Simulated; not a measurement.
CaSi3Ir:

```
Ir Ca Si
1.0
    -2.09450    2.09450    4.94328
     2.09450   -2.09450    4.94328
     2.09450    2.09450   -4.94328
Ir Ca Si
1 1 3
Direct
  0.64712 0.64712 0.00000
  0.99997 0.99997 0.00000
  0.75904 0.25904 0.50000
  0.25904 0.75904 0.50000
  0.40895 0.40895 0.00000
```

The cell is a database's computed one.

Base run:

```yaml
Program: an electronic-structure code
Functional: LDA
Potentials_or_basis: built-in PAW
Cutoff: "420 eV (not typed: the program's choice for these potentials)"
k_mesh: 7 × 7 × 7
Occupations: fermi-dirac, width 0.05 eV
Spin: no spin polarisation
```

Its results: band gap on the k mesh none (metal or under the smearing width); pressure -4.5 GPa; largest force 0.292 eV/Å.

The run is repeated on the same cell with these changes: functional from LDA to PBEsol; spin from no spin polarisation to spin-orbit coupling, no magnetisation; potential files from those of the base run to others of the same set. What comes out?

Band gap on the k mesh none (metal or under the smearing width); pressure -1.9 GPa; largest force 0.221 eV/Å.

Several settings changed at once, so the effect can't be laid on one alone.

Caveats: the PAW data sets come from PBE, with cores solved anew for the run's functional, which leaves a small shift of forces and pressure; spin-orbit coupling is left out, which moves the levels of the heavy elements (some runs).

Wall times with 5 atoms in the input: LDA band structure, 32 s; PBEsol band structure with spin-orbit coupling, 2.8 min. They ran on 2 threads of Arm Neoverse V1. Launch command: `dft run input.yaml --threads 2 --pin off --max-ram 5632MiB --backend cpu --events-out ev --progress --plain --runs-dir out`. This isn't a like-for-like benchmark. The hosts were shared, and the program was a development build.
